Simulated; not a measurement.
IrO2, 12 atoms in the cell. It takes space group Pa-3 (No. 205, cubic). The conventional cell has a = 4.903 Å, b = 4.903 Å, c = 4.903 Å, α = 90.00°, β = 90.00°, γ = 90.00°. Ir (site symmetry -3) has 6 O at 2.01 Å as nearest neighbours. O (site symmetry 3) is surrounded by 3 Ir at 2.01 Å. Measurements of this composition are mostly on another form, of space group No. 136.

| Item | Value |
| --- | --- |
| Program | unnamed code |
| Task | relaxation of cell and atoms |
| Functional | RPBE |
| Potentials or basis | built-in PAW |
| Cutoff | 420 eV (not typed: the program's choice for these potentials) |
| k mesh | 6 × 6 × 6 |
| Occupations | fermi-dirac, width 0.05 eV |
| Spin | no spin polarisation |

Potentials or basis: built-in PAW.

Command:

```sh
$ dft run input.yaml --threads 4 --pin off --max-ram 11264MiB --backend cpu --events-out ev --progress --plain --runs-dir out
```

Hardware: 4 threads of Arm Neoverse V2, with other jobs on the host.

Q: How long does it take, and how much memory?

A: Wall time 18 s on 4 threads of Arm Neoverse V2, on a shared host, peak memory 0.59 GiB. Counts: scf iterations 39, plane waves 2373, k points 24, bands 70, ion steps 6.
